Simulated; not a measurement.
# MgCdTe₂: a normal mode against strain

How does the energy of MgCdTe₂ (P-4m2, No. 115; 4 atoms in the cell) change over two coordinates at once? A grid of runs gives the map.

Program: an electronic-structure code. Level of theory: DFT PBEsol, scalar-relativistic, plane waves, PAW. These are calculated values, not measurements.

1 further run of the same task is left out (set aside as unsound or not needed).

## 1. The starting structure

It takes space group P-4m2 (No. 115, tetragonal). Conventional cell: a = 4.580 Å, b = 4.580 Å, c = 6.436 Å, α = 90.00°, β = 90.00°, γ = 90.00°. Mg (site symmetry -4m2) is surrounded by 4 Te at 2.79 Å. Around Cd (site symmetry -4m2) lie 4 Te at 2.81 Å. Te (site symmetry 2mm) has 2 Mg at 2.79 Å and 2 Cd at 2.81 Å as nearest neighbours.

Coordinates:

```cif
data_structure
_symmetry_space_group_name_H-M 'P-4m2'
_symmetry_Int_Tables_number 115
_cell_length_a 4.5803
_cell_length_b 4.5803
_cell_length_c 6.4364
_cell_angle_alpha 90.000
_cell_angle_beta 90.000
_cell_angle_gamma 90.000
_cell_volume 135.03
loop_
_atom_site_label
_atom_site_type_symbol
_atom_site_symmetry_multiplicity
_atom_site_Wyckoff_symbol
_atom_site_fract_x
_atom_site_fract_y
_atom_site_fract_z
_atom_site_occupancy
Mg1 Mg 1 c 0.50000 0.50000 0.50000 1
Cd1 Cd 1 a 0.00000 0.00000 0.00000 1
Te1 Te 2 g 0.00000 0.50000 0.25347 1
```

It goes back to an entry of the Materials Project, which need not be the stable form.

It is the result of an earlier relaxation at this level (volume 33.76 Å³/atom; gap on the mesh: 1.43 eV).

## 2. Plan of the scan

The energy is mapped over a normal mode and a strain (zone-centre modes of the cell shown) (x along [1 0 0], y along [0 1 0], z along [0 0 1] of the conventional cell).

- amplitude of mode 4 (41 cm⁻¹), largest displacement in the unstrained cell: 5 values from −0.463 to 0.463 Å
- equal normal strain along x, y and z: 5 values from −2.50 to 2.50 %

Nothing else is relaxed (the pattern is fixed in fractional coordinates). Energies count from the relaxed high-symmetry cell. Points are written as (first, second).

The modes come from a phonon run on the reference cell, made beforehand.

The patterns, per unit of each coordinate (Å):

| atom | x1 | y1 | z1 |
| --- | --- | --- | --- |
| Mg1 | 1.000 | 0.000 | 0.000 |
| Cd2 | -0.713 | 0.000 | 0.000 |
| Te3 | 0.932 | 0.000 | 0.000 |
| Te4 | -0.493 | 0.000 | 0.000 |

Of the runs on the grid, 8 are shown in the steps below; the others differ only in the two coordinates.

## 3. The run at (−0.463 Å, −2.50 %)

File input.yaml:

```yaml
crystal:
  lattice:
    - [4.4657638908, 0.0, 0.0]
    - [0.0, 4.4657638908, 0.0]
    - [0.0, 0.0, 6.2754703828]
  atoms:
    - { symbol: Mg, position: [0.3989142707, 0.5, 0.5] }
    - { symbol: Cd, position: [0.0721209707, 0.0, 0.0] }
    - { symbol: Te, position: [-0.0941623731, 0.5, 0.2534708312] }
    - { symbol: Te, position: [0.5498793155, 0.0, 0.7465291688] }
basis:
  ecutwfc: 520.0
kpoints:
  mp_grid: { grid: [6, 6, 4] }
hamiltonian:
  xc: pbesol
  pseudopotentials: { kind: paw }
scf:
  occupations: { method: gaussian, width: 0.05 }
output:
  forces: true
  stress: true
  eigenvalues: true
```

Run with:

```bash
$ dft run input.yaml --threads 1 --pin off --max-ram 2048MiB --backend cpu --events-out ev --progress --plain --runs-dir out
```

Log (excerpt; [...] marks lines left out):

```text
Warning: RAYON_NUM_THREADS=1 ignored (pool sized by the plan → 1); use --threads N
[...]
Pseudopotentials: kind: paw
Pseudopotential: Mg, paw, valence charge 10, recommended cutoff 420 eV (normal), Mg.paw
Pseudopotential: Cd, paw, valence charge 20, recommended cutoff 420 eV (normal), Cd.paw
Pseudopotential: Te, paw, valence charge 16, recommended cutoff 420 eV (normal), Te.paw
Functional definition: PBEsol
[...]
Crystal: 4 atoms, lattice volume = 125.152 Å³
Basis set: ecut = 520 eV, 3371 PW (Γ), exchange–correlation on 72×72×96 points (8 copies of the dense FFT grid, shifted against one another)
Bands: 38, of which v1, the nominal top of the filled ones, is band 31 counted from 1 (30 counted from 0)
Symmetry: 2 space group operations
Space group: Pm (ITA 6), of the structure as read, at distance tolerance 5.0e-5 Å
k-points: 56 of 144 (time reversal used)
[...]
SCF iter   1: F=—  HF=-23901.324473 eV  |F-HF|=—  |Δ(HF+E_count)|=         —  Δρ=3.25e-3  dr2=1.55e-2  ethr=1.77e-3  ⟨swp⟩=8.3  Hψ=9481  notcnv=0  defer=9
[...]
SCF iter   7: F=-23901.319353 eV  HF=-23901.319353 eV  |F-HF|=8.66e-9  |Δ(HF+E_count)|=   3.37e-7  Δρ=3.09e-6  dr2=1.22e-8  ethr=1.61e-10  ⟨swp⟩=8.7  Hψ=9230  notcnv=0
[...]
SCF converged after 7 iterations
Free energy (F): -23901.319353 eV
[...]
E sigma→0 (E₀):  -23901.319353 eV
Fermi energy:    7.606359 eV
[...]
--- Forces (eV/Å), atoms counted from 1 ---
  atom   1  Mg     0.13817694     0.00000000     0.34725784
  atom   2  Cd    -0.44631285     0.00000000     0.54047996
  atom   3  Te     0.37271230     0.00000000    -0.39136701
  atom   4  Te    -0.06459707     0.00000000    -0.49637982
[...]
--- Stress (GPa, compression-positive) ---
        3.032973       0.000000      -0.327969
        0.000000       0.666657       0.000000
       -0.327970       0.000000       2.313751
  P = ⅓ Tr σ = 2.0045 GPa (20.045 kbar)
--- Band table (eV; the first three rows and the last of 56) ---
[...]
```

It took 53 s on 1 thread of Arm Neoverse N1, shared host; peak memory 0.53 GiB.

Energy on the map's scale: 227 meV.

## 4. Point (−0.463 Å, 2.50 %)

Changes to input.yaml since step 3:

```diff
@@ -2,5 +2,5 @@
   lattice:
-    - [4.4657638908, 0.0, 0.0]
-    - [0.0, 4.4657638908, 0.0]
-    - [0.0, 0.0, 6.2754703828]
+    - [4.6947774236, 0.0, 0.0]
+    - [0.0, 4.6947774236, 0.0]
+    - [0.0, 0.0, 6.5972893768]
   atoms:
```

Run with:

```bash
$ dft run input.yaml --threads 1 --pin off --max-ram 2048MiB --backend cpu --events-out ev --progress --plain --runs-dir out
```

Log (excerpt; [...] marks lines left out):

```text
[...]
SCF converged after 7 iterations
Free energy (F): -23901.191677 eV
[...]
E sigma→0 (E₀):  -23901.191677 eV
Fermi energy:    5.599108 eV
[...]
--- Forces (eV/Å), atoms counted from 1 ---
  atom   1  Mg     0.20406539     0.00000000     0.19580950
  atom   2  Cd    -0.36955229     0.00000000     0.28926336
  atom   3  Te     0.62645919     0.00000000    -0.29109806
  atom   4  Te    -0.46100021     0.00000000    -0.19398406
[...]
--- Stress (GPa, compression-positive) ---
       -3.241731       0.000000       0.109990
        0.000000      -3.670650       0.000000
        0.109989       0.000000      -2.930413
  P = ⅓ Tr σ = -3.2809 GPa (-32.809 kbar)
--- Band table (eV; the first three rows and the last of 56) ---
[...]
```

Run time: 65 s. Hardware: 1 thread of Arm Neoverse N1, shared host; peak memory 0.57 GiB.

Energy on the map's scale: 355 meV.

## 5. Point (−0.463 Å, 0.00 %)

Changes to input.yaml since step 4:

```diff
@@ -2,5 +2,5 @@
   lattice:
-    - [4.6947774236, 0.0, 0.0]
-    - [0.0, 4.6947774236, 0.0]
-    - [0.0, 0.0, 6.5972893768]
+    - [4.5802706572, 0.0, 0.0]
+    - [0.0, 4.5802706572, 0.0]
+    - [0.0, 0.0, 6.4363798798]
   atoms:
```

Run with:

```bash
$ dft run input.yaml --threads 1 --pin off --max-ram 2048MiB --backend cpu --events-out ev --progress --plain --runs-dir out
```

Log (excerpt; [...] marks lines left out):

```text
[...]
SCF converged after 7 iterations
Free energy (F): -23901.339663 eV
[...]
E sigma→0 (E₀):  -23901.339663 eV
Fermi energy:    6.548663 eV
[...]
--- Forces (eV/Å), atoms counted from 1 ---
  atom   1  Mg     0.17720963     0.00000000     0.26506174
  atom   2  Cd    -0.40888496     0.00000000     0.40153981
  atom   3  Te     0.51786022     0.00000000    -0.34526891
  atom   4  Te    -0.28620871     0.00000000    -0.32133756
[...]
--- Stress (GPa, compression-positive) ---
       -0.673245       0.000000      -0.064508
        0.000000      -1.923182       0.000000
       -0.064508       0.000000      -0.791237
  P = ⅓ Tr σ = -1.1292 GPa (-11.292 kbar)
--- Band table (eV; the first three rows and the last of 56) ---
[...]
```

Wall time 55 s (1 thread of Arm Neoverse N1, shared host); peak memory 0.55 GiB.

That is 207 meV from the zero.

## 6. Point (0.000 Å, 2.50 %)

File input.yaml:

```yaml
crystal:
  lattice:
    - [4.6947774236, 0.0, 0.0]
    - [0.0, 4.6947774236, 0.0]
    - [0.0, 0.0, 6.5972893768]
  atoms:
    - { symbol: Mg, position: [0.5, 0.5, 0.5] }
    - { symbol: Cd, position: [0.0, 0.0, 0.0] }
    - { symbol: Te, position: [0.0, 0.5, 0.2534708312] }
    - { symbol: Te, position: [0.5, 0.0, 0.7465291688] }
basis:
  ecutwfc: 520.0
kpoints:
  mp_grid: { grid: [6, 6, 4] }
hamiltonian:
  xc: pbesol
  pseudopotentials: { kind: paw }
scf:
  occupations: { method: gaussian, width: 0.05 }
output:
  forces: true
  stress: true
  eigenvalues: true
```

Run with:

```bash
$ dft run input.yaml --threads 1 --pin off --max-ram 2048MiB --backend cpu --events-out ev --progress --plain --runs-dir out
```

Log (excerpt; [...] marks lines left out):

```text
Warning: RAYON_NUM_THREADS=1 ignored (pool sized by the plan → 1); use --threads N
[...]
Pseudopotentials: kind: paw
Pseudopotential: Mg, paw, valence charge 10, recommended cutoff 420 eV (normal), Mg.paw
Pseudopotential: Cd, paw, valence charge 20, recommended cutoff 420 eV (normal), Cd.paw
Pseudopotential: Te, paw, valence charge 16, recommended cutoff 420 eV (normal), Te.paw
Functional definition: PBEsol
[...]
Crystal: 4 atoms, lattice volume = 145.410 Å³
Basis set: ecut = 520 eV, 3913 PW (Γ), exchange–correlation on 72×72×100 points (8 copies of the dense FFT grid, shifted against one another)
Bands: 38, of which v1, the nominal top of the filled ones, is band 31 counted from 1 (30 counted from 0)
Symmetry: 8 space group operations
Space group: P-4m2 (ITA 115), of the structure as read, at distance tolerance 5.3e-5 Å
k-points: 30 of 144 (time reversal used)
[...]
SCF iter   1: F=—  HF=-23901.467133 eV  |F-HF|=—  |Δ(HF+E_count)|=         —  Δρ=3.10e-3  dr2=1.78e-2  ethr=1.77e-3  ⟨swp⟩=8.3  Hψ=5014  notcnv=0  defer=4
[...]
SCF iter   7: F=-23901.461594 eV  HF=-23901.461594 eV  |F-HF|=3.90e-8  |Δ(HF+E_count)|=   8.33e-7  Δρ=3.77e-6  dr2=1.75e-8  ethr=1.61e-10  ⟨swp⟩=8.8  Hψ=5294  notcnv=0
[...]
SCF converged after 7 iterations
Free energy (F): -23901.461594 eV
[...]
E sigma→0 (E₀):  -23901.461594 eV
Fermi energy:    5.556776 eV
[...]
--- Forces (eV/Å), atoms counted from 1 ---
  atom   1  Mg    -0.00000000     0.00000000     0.00000000
  atom   2  Cd     0.00000000     0.00000000     0.00000000
  atom   3  Te     0.00000000     0.00000000    -0.04898217
  atom   4  Te     0.00000000     0.00000000     0.04898217
[...]
--- Stress (GPa, compression-positive) ---
       -2.445857       0.000000       0.000000
        0.000000      -2.445857       0.000000
       -0.000000       0.000000      -2.419137
  P = ⅓ Tr σ = -2.4370 GPa (-24.370 kbar)
--- Band table (eV; the first three rows and the last of 30) ---
[...]
```

It took 32 s on 1 thread of Arm Neoverse N1, shared host; peak memory 0.46 GiB.

Energy on the map's scale: 85 meV.

## 7. Grid point (0.000 Å, −2.50 %)

Changes to input.yaml since step 6:

```diff
@@ -2,5 +2,5 @@
   lattice:
-    - [4.6947774236, 0.0, 0.0]
-    - [0.0, 4.6947774236, 0.0]
-    - [0.0, 0.0, 6.5972893768]
+    - [4.4657638908, 0.0, 0.0]
+    - [0.0, 4.4657638908, 0.0]
+    - [0.0, 0.0, 6.2754703828]
   atoms:
```

Run with:

```bash
$ dft run input.yaml --threads 1 --pin off --max-ram 2048MiB --backend cpu --events-out ev --progress --plain --runs-dir out
```

Log (excerpt; [...] marks lines left out):

```text
Warning: RAYON_NUM_THREADS=1 ignored (pool sized by the plan → 1); use --threads N
[...]
Pseudopotentials: kind: paw
Pseudopotential: Mg, paw, valence charge 10, recommended cutoff 420 eV (normal), Mg.paw
Pseudopotential: Cd, paw, valence charge 20, recommended cutoff 420 eV (normal), Cd.paw
Pseudopotential: Te, paw, valence charge 16, recommended cutoff 420 eV (normal), Te.paw
Functional definition: PBEsol
[...]
Crystal: 4 atoms, lattice volume = 125.152 Å³
Basis set: ecut = 520 eV, 3371 PW (Γ), exchange–correlation on 72×72×96 points (8 copies of the dense FFT grid, shifted against one another)
Bands: 38, of which v1, the nominal top of the filled ones, is band 31 counted from 1 (30 counted from 0)
Symmetry: 8 space group operations
Space group: P-4m2 (ITA 115), of the structure as read, at distance tolerance 5.0e-5 Å
k-points: 30 of 144 (time reversal used)
[...]
SCF iter   1: F=—  HF=-23901.451140 eV  |F-HF|=—  |Δ(HF+E_count)|=         —  Δρ=3.19e-3  dr2=1.50e-2  ethr=1.77e-3  ⟨swp⟩=8.5  Hψ=5109  notcnv=0  defer=2
[...]
SCF iter   7: F=-23901.446305 eV  HF=-23901.446305 eV  |F-HF|=1.27e-8  |Δ(HF+E_count)|=   4.59e-7  Δρ=2.76e-6  dr2=8.14e-9  ethr=1.61e-10  ⟨swp⟩=8.7  Hψ=4735  notcnv=0
[...]
SCF converged after 7 iterations
Free energy (F): -23901.446305 eV
[...]
E sigma→0 (E₀):  -23901.446305 eV
Fermi energy:    7.589954 eV
[...]
--- Forces (eV/Å), atoms counted from 1 ---
  atom   1  Mg    -0.00000000     0.00000000     0.00000000
  atom   2  Cd    -0.00000000     0.00000000     0.00000000
  atom   3  Te     0.00000000     0.00000000     0.08647277
  atom   4  Te     0.00000000     0.00000000    -0.08647277
[...]
--- Stress (GPa, compression-positive) ---
        3.499479       0.000000      -0.000000
        0.000000       3.499479       0.000000
       -0.000000       0.000000       3.457272
  P = ⅓ Tr σ = 3.4854 GPa (34.854 kbar)
--- Band table (eV; the first three rows and the last of 30) ---
[...]
```

It took 28 s on 1 thread of Arm Neoverse N1, shared host; peak memory 0.44 GiB.

On the map this point reads 100 meV.

## 8. Changing settings: ecutwfc 600 eV, dispersion d4

Changes to input.yaml since step 7:

```diff
@@ -11,3 +11,3 @@
 basis:
-  ecutwfc: 520.0
+  ecutwfc: "600 eV"
 kpoints:
@@ -17,2 +17,3 @@
   pseudopotentials: { kind: paw }
+  dispersion: d4
 scf:
@@ -21,3 +22,3 @@
   forces: true
+  eigenvalues: true
   stress: true
-  eigenvalues: true
```

Run with:

```bash
$ dft run input.yaml --threads 1 --pin off --max-ram 2048MiB --backend cpu --events-out ev --progress --plain --runs-dir out
```

Log (excerpt; [...] marks lines left out):

```text
Warning: RAYON_NUM_THREADS=1 ignored (pool sized by the plan → 1); use --threads N
[...]
Pseudopotentials: kind: paw
Pseudopotential: Mg, paw, valence charge 10, recommended cutoff 420 eV (normal), Mg.paw
Pseudopotential: Cd, paw, valence charge 20, recommended cutoff 420 eV (normal), Cd.paw
Pseudopotential: Te, paw, valence charge 16, recommended cutoff 420 eV (normal), Te.paw
Functional definition: PBEsol
[...]
Crystal: 4 atoms, lattice volume = 125.152 Å³
Basis set: ecut = 600 eV, 4169 PW (Γ), exchange–correlation on 72×72×108 points (8 copies of the dense FFT grid, shifted against one another)
Bands: 38, of which v1, the nominal top of the filled ones, is band 31 counted from 1 (30 counted from 0)
Symmetry: 8 space group operations
Space group: P-4m2 (ITA 115), of the structure as read, at distance tolerance 5.0e-5 Å
k-points: 30 of 144 (time reversal used)
[...]
SCF iter   1: F=—  HF=-23902.242197 eV  |F-HF|=—  |Δ(HF+E_count)|=         —  Δρ=3.19e-3  dr2=1.50e-2  ethr=1.77e-3  ⟨swp⟩=8.5  Hψ=5109  notcnv=0  defer=1
[...]
SCF iter   7: F=-23902.237317 eV  HF=-23902.237317 eV  |F-HF|=1.06e-8  |Δ(HF+E_count)|=   3.98e-7  Δρ=2.74e-6  dr2=7.99e-9  ethr=1.61e-10  ⟨swp⟩=8.8  Hψ=5003  notcnv=0
[...]
SCF converged after 7 iterations
Free energy (F): -23902.237317 eV
[...]
E sigma→0 (E₀):  -23902.237317 eV
Fermi energy:    7.589945 eV
[...]
--- Forces (eV/Å), atoms counted from 1 ---
  atom   1  Mg    -0.00000000     0.00000000     0.00000000
  atom   2  Cd    -0.00000000     0.00000000     0.00000000
  atom   3  Te     0.00000000     0.00000000     0.08912216
  atom   4  Te     0.00000000     0.00000000    -0.08912216
[...]
--- Stress (GPa, compression-positive) ---
        2.532752       0.000000      -0.000000
        0.000000       2.532752       0.000000
       -0.000000       0.000000       2.491038
  P = ⅓ Tr σ = 2.5188 GPa (25.188 kbar)
--- Band table (eV; the first three rows and the last of 30) ---
[...]
```

It took 29 s on 1 thread of Arm Neoverse N1, shared host; peak memory 0.48 GiB.

| run | ending | energy change | pressure (GPa) | gap (eV) | force (eV/Å) | cycles | time |
| --- | --- | --- | --- | --- | --- | --- | --- |
| step 7 | converged | 0 | 3.5 | 1.68 | 0.09 | 7 | 28 s |
| variant | converged | -197.8 meV/atom (offset of the dispersion model) | 2.5 | 1.68 | 0.09 | 7 | 29 s |

Changing the cutoff and dispersion term moves the energy by -197.8 meV/atom, and the pressure goes from 3.5 to 2.5 GPa.

## 9. The run at (0.000 Å, 1.25 %)

Changes to input.yaml since step 7:

```diff
@@ -2,5 +2,5 @@
   lattice:
-    - [4.4657638908, 0.0, 0.0]
-    - [0.0, 4.4657638908, 0.0]
-    - [0.0, 0.0, 6.2754703828]
+    - [4.6375240404, 0.0, 0.0]
+    - [0.0, 4.6375240404, 0.0]
+    - [0.0, 0.0, 6.5168346283]
   atoms:
```

Run with:

```bash
$ dft run input.yaml --threads 1 --pin off --max-ram 2048MiB --backend cpu --events-out ev --progress --plain --runs-dir out
```

Log (excerpt; [...] marks lines left out):

```text
[...]
SCF converged after 7 iterations
Free energy (F): -23901.524102 eV
[...]
E sigma→0 (E₀):  -23901.524102 eV
Fermi energy:    6.025716 eV
[...]
--- Forces (eV/Å), atoms counted from 1 ---
  atom   1  Mg    -0.00000000     0.00000000     0.00000000
  atom   2  Cd    -0.00000000     0.00000000     0.00000000
  atom   3  Te     0.00000000     0.00000000    -0.02705433
  atom   4  Te     0.00000000     0.00000000     0.02705433
[...]
--- Stress (GPa, compression-positive) ---
       -1.339611       0.000000      -0.000000
        0.000000      -1.339611       0.000000
       -0.000000       0.000000      -1.325693
  P = ⅓ Tr σ = -1.3350 GPa (-13.350 kbar)
--- Band table (eV; the first three rows and the last of 30) ---
[...]
```

It took 32 s on 1 thread of Arm Neoverse N1, shared host; peak memory 0.46 GiB.

On the map this point reads 22 meV.

## 10. Point (−0.463 Å, 1.25 %)

File input.yaml:

```yaml
crystal:
  lattice:
    - [4.6375240404, 0.0, 0.0]
    - [0.0, 4.6375240404, 0.0]
    - [0.0, 0.0, 6.5168346283]
  atoms:
    - { symbol: Mg, position: [0.3989142707, 0.5, 0.5] }
    - { symbol: Cd, position: [0.0721209707, 0.0, 0.0] }
    - { symbol: Te, position: [-0.0941623731, 0.5, 0.2534708312] }
    - { symbol: Te, position: [0.5498793155, 0.0, 0.7465291688] }
basis:
  ecutwfc: 520.0
kpoints:
  mp_grid: { grid: [6, 6, 4] }
hamiltonian:
  xc: pbesol
  pseudopotentials: { kind: paw }
scf:
  occupations: { method: gaussian, width: 0.05 }
output:
  forces: true
  stress: true
  eigenvalues: true
```

Run with:

```bash
$ dft run input.yaml --threads 1 --pin off --max-ram 2048MiB --backend cpu --events-out ev --progress --plain --runs-dir out
```

Log (excerpt; [...] marks lines left out):

```text
[...]
SCF converged after 7 iterations
Free energy (F): -23901.283960 eV
[...]
E sigma→0 (E₀):  -23901.283960 eV
Fermi energy:    6.061073 eV
[...]
--- Forces (eV/Å), atoms counted from 1 ---
  atom   1  Mg     0.19197218     0.00000000     0.22895387
  atom   2  Cd    -0.38935035     0.00000000     0.34242264
  atom   3  Te     0.57625107     0.00000000    -0.31888458
  atom   4  Te    -0.37889399     0.00000000    -0.25249405
[...]
--- Stress (GPa, compression-positive) ---
       -2.078919       0.000000       0.032041
        0.000000      -2.886417       0.000000
        0.032040       0.000000      -1.963814
  P = ⅓ Tr σ = -2.3097 GPa (-23.097 kbar)
--- Band table (eV; the first three rows and the last of 56) ---
[...]
```

It took 64 s on 1 thread of Arm Neoverse N1, shared host; peak memory 0.56 GiB.

Energy on the map's scale: 262 meV.

## 11. Grid point (−0.463 Å, −1.25 %)

Changes to input.yaml since step 10:

```diff
@@ -2,5 +2,5 @@
   lattice:
-    - [4.6375240404, 0.0, 0.0]
-    - [0.0, 4.6375240404, 0.0]
-    - [0.0, 0.0, 6.5168346283]
+    - [4.523017274, 0.0, 0.0]
+    - [0.0, 4.523017274, 0.0]
+    - [0.0, 0.0, 6.3559251313]
   atoms:
```

Run with:

```bash
$ dft run input.yaml --threads 1 --pin off --max-ram 2048MiB --backend cpu --events-out ev --progress --plain --runs-dir out
```

Log (excerpt; [...] marks lines left out):

```text
Warning: RAYON_NUM_THREADS=1 ignored (pool sized by the plan → 1); use --threads N
[...]
Pseudopotentials: kind: paw
Pseudopotential: Mg, paw, valence charge 10, recommended cutoff 420 eV (normal), Mg.paw
Pseudopotential: Cd, paw, valence charge 20, recommended cutoff 420 eV (normal), Cd.paw
Pseudopotential: Te, paw, valence charge 16, recommended cutoff 420 eV (normal), Te.paw
Functional definition: PBEsol
[...]
Crystal: 4 atoms, lattice volume = 130.028 Å³
Basis set: ecut = 520 eV, 3547 PW (Γ), exchange–correlation on 72×72×96 points (8 copies of the dense FFT grid, shifted against one another)
Bands: 38, of which v1, the nominal top of the filled ones, is band 31 counted from 1 (30 counted from 0)
Symmetry: 2 space group operations
Space group: Pm (ITA 6), of the structure as read, at distance tolerance 5.1e-5 Å
k-points: 56 of 144 (time reversal used)
[...]
SCF iter   1: F=—  HF=-23901.358673 eV  |F-HF|=—  |Δ(HF+E_count)|=         —  Δρ=3.23e-3  dr2=1.61e-2  ethr=1.77e-3  ⟨swp⟩=8.4  Hψ=9454  notcnv=0  defer=9
[...]
SCF iter   7: F=-23901.353456 eV  HF=-23901.353456 eV  |F-HF|=1.25e-8  |Δ(HF+E_count)|=   3.96e-7  Δρ=3.09e-6  dr2=1.26e-8  ethr=1.61e-10  ⟨swp⟩=8.7  Hψ=9305  notcnv=0
[...]
SCF converged after 7 iterations
Free energy (F): -23901.353456 eV
[...]
E sigma→0 (E₀):  -23901.353456 eV
Fermi energy:    7.063285 eV
[...]
--- Forces (eV/Å), atoms counted from 1 ---
  atom   1  Mg     0.15941703     0.00000000     0.30439988
  atom   2  Cd    -0.42795221     0.00000000     0.46729934
  atom   3  Te     0.45036910     0.00000000    -0.36966026
  atom   4  Te    -0.18185740     0.00000000    -0.40204419
[...]
--- Stress (GPa, compression-positive) ---
        1.015195       0.000000      -0.183125
        0.000000      -0.750637       0.000000
       -0.183126       0.000000       0.621357
  P = ⅓ Tr σ = 0.2953 GPa (2.953 kbar)
--- Band table (eV; the first three rows and the last of 56) ---
[...]
```

It took 54 s on 1 thread of Arm Neoverse N1, shared host; peak memory 0.54 GiB.

Energy on the map's scale: 193 meV.

(Continued in part 2 of 2.)
